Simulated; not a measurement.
Crystal: Ta2O5.

```xyz
7
Lattice="3.8414 0.0000 0.0000 0.0000 3.8627 0.0000 -1.8189 0.0000 6.5290" Properties=species:S:1:pos:R:3 pbc="T T T"
Ta    0.9667    0.0000    1.3625
Ta    1.0558    0.0000    5.1665
O     1.0112    0.0000    3.2645
O     2.8771    0.0000    0.8447
O    -0.8547    0.0000    5.6843
O     0.9311    1.9314    1.3167
O     1.0914    1.9314    5.2123
```

The cell comes from a database or a generator and needn't be the stable form of this composition.

| Property | Result |
| --- | --- |
| Program | unnamed code |
| Task | relaxation of cell and atoms |
| Functional | PBE |
| Potentials or basis | built-in PAW |
| Cutoff | 420 eV (not typed: the program's choice for these potentials) |
| k mesh | 7 × 7 × 4 |
| Occupations | fermi-dirac, width 0.05 eV |
| Spin | no spin polarisation |
| Hubbard terms | Ta d U = 6.2 eV |

At the start: volume 13.84 Å³/atom.

Where does the relaxation end?

It ends after 8 steps and the volume is 14.31 Å³/atom (+3.4 %); space group Cmmm (No. 65, to 0.05 Å).

Step by step:
| step | energy change (eV) | largest force (eV/Å) | volume (Å³) |
| --- | --- | --- | --- |
| 1 | 0.0000 | 0.1350 | 96.88 |
| 2 | -0.0580 | 0.1216 | 100.44 |
| 3 | -0.0623 | 0.0746 | 100.06 |
| 4 | -0.0640 | 0.0183 | 100.04 |
| 5 | -0.0640 | 0.0020 | 100.05 |
| 6 | -0.0790 | 0.0024 | 100.05 |
| 7 | -0.0788 | 0.0006 | 100.17 |
| 8 | -0.0792 | 0.0006 | 100.17 |

Final structure:
```xyz
7
Lattice="3.9056 0.0000 -0.0281 0.0000 3.8943 0.0000 -1.8972 0.0000 6.5995" Properties=species:S:1:pos:R:3 pbc="T T T"
Ta    0.9867    0.0000    1.3629
Ta    1.0217    0.0000    5.2085
O     1.0042    0.0000    3.2857
O     2.9352    0.0000    0.8209
O    -0.9267    0.0000    5.7505
O     0.9846    1.9471    1.3294
O     1.0238    1.9471    5.2420
```

Caveat: the plane-wave basis is chosen anew once the cell has moved, so the energies of steps on either side of that aren't comparable; the pressure holds a Pulay correction of +0.6 GPa for the finite cutoff.

The PBE+U cell relaxation behind this (7 atoms in its input) took 40 s of wall time on 4 threads of Arm Neoverse V2, with a peak memory of 0.63 GiB. Command: `dft run input.yaml --threads 4 --pin off --max-ram 11264MiB --backend cpu --events-out ev --progress --plain --runs-dir out`. The host was shared, so the time is rough. The program was a development build.
